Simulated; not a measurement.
## BCl₃ on several surfaces: where does it stick?

Plane-wave DFT, PBE+D3(BJ), scalar-relativistic PAW potentials, cutoff 420 eV, no spin-orbit coupling; no spin polarisation. One BCl₃ on the relaxed slab of each surface, relaxed from 2 to 3 starts; the lowest end is kept. E_ads counts from the clean slab and the free molecule, negative is bound, no zero-point or thermal terms.

```csv
surface,area per molecule (Å²),slab thickness (Å)
"MoS₂ (R3m)(001), top plane S",34,3.1
"HfO₂ (Fm-3m)(111), top plane O",45,7.3
"Ti (P6_3/mmc)(001), top plane Ti",29,6.9
"TiC (Fm-3m)(111), top plane Ti",32,6.2
```

Order the surfaces by binding, and say what becomes of the molecule.

| surface | E_ads (eV) | ends as | lowest atom over the slab (Å) |
| --- | --- | --- | --- |
| TiC (Fm-3m)(111), top plane Ti | -5.45 | BCl + Cl + Cl | 1.57 |
| Ti (P6_3/mmc)(001), top plane Ti | -4.82 | BCl + Cl + Cl | 1.27 |
| MoS₂ (R3m)(001), top plane S | -0.54 | one piece | 3.32 |
| HfO₂ (Fm-3m)(111), top plane O | -0.41 | one piece | 2.68 |

What does that mean for selective growth or etching at 500 K?

Where it stays in one piece the residence time is τ = 10⁻¹³ s × exp(−E_ads/k_BT): MoS₂ (R3m)(001), top plane S 10^-8 s, HfO₂ (Fm-3m)(111), top plane O 10^-9 s. Where it came apart without a barrier in the relaxation, the energy is that of a reaction, and the way back is recombination. The spread of 5.04 eV between the strongest and the weakest surface is 117 k_BT, which favours TiC (Fm-3m)(111), top plane Ti. Selectivity in a process also hangs on barriers, coverage, defects and the groups that really cover the surface; few starts were tried, so lower ends can exist.

Spin-orbit coupling, left out, matters for the members with heavy elements. Slabs are thin, meshes coarse (errors of a tenth or two of an eV), and their faces ideal or simply closed, not reconstructed as in a reactor.

Cost: about 460 core-minutes for the runs cited, on Arm Neoverse V1, Intel Xeon 6975P-C (Granite Rapids), Intel Xeon Platinum 8259CL (Skylake/Cascade Lake) and other processors (shared hosts).